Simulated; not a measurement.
Crystal: MnPt.

```
Pt Mn
1.0
     2.83000    0.00000    0.00000
     0.00000    2.83000    0.00000
     0.00000    0.00000    3.66000
Pt Mn
1 1
Direct
  0.50000 0.50000 0.50000
  0.00000 0.00000 0.00000
```

Base run:

| Item | Value |
| --- | --- |
| Program | unnamed code |
| Functional | r2SCAN |
| Potentials or basis | built-in PAW |
| Cutoff | 500 eV |
| Density cutoff | 2000 eV |
| k mesh | 9 × 9 × 7 |
| Occupations | fermi-dirac, width 0.05 eV |
| Spin | collinear spin, ferromagnetic start |
| Starting moments | [0.0, 4.0] μB |

Its results: band gap on the k mesh none (metal or under the smearing width); pressure 4.4 GPa; net moment 4.41 μB per cell; site moments Pt +0.35; Mn +4.04 μB.

**Question.** The run is repeated on the same cell with these changes: functional from r2SCAN to PBEsol; cutoff from 500 eV to 420 eV; density cutoff from 2000 eV to 1680 eV. What comes out?

**Answer.** Band gap on the k mesh none (metal or under the smearing width); pressure -4.1 GPa; net moment 4.13 μB per cell; site moments Pt +0.36; Mn +3.70 μB.

Caveats: the PAW data sets come from PBE, with cores solved anew for the run's functional, which leaves a small shift of forces and pressure; the magnetic or orbital state may not be the lowest (some runs).

Not every run made on this cell is shown here.

Wall times with 2 atoms in the input: PBEsol band structure, 12 s; r2SCAN band structure, 24 s. They ran on one thread of Intel Xeon at 2.3 GHz. Launch command: `dft run input.yaml --threads 1 --pin off --max-ram 3584MiB --backend cpu --events-out ev --progress --plain --runs-dir out`. This isn't a like-for-like benchmark. The hosts were shared with other jobs. The program was a development build.
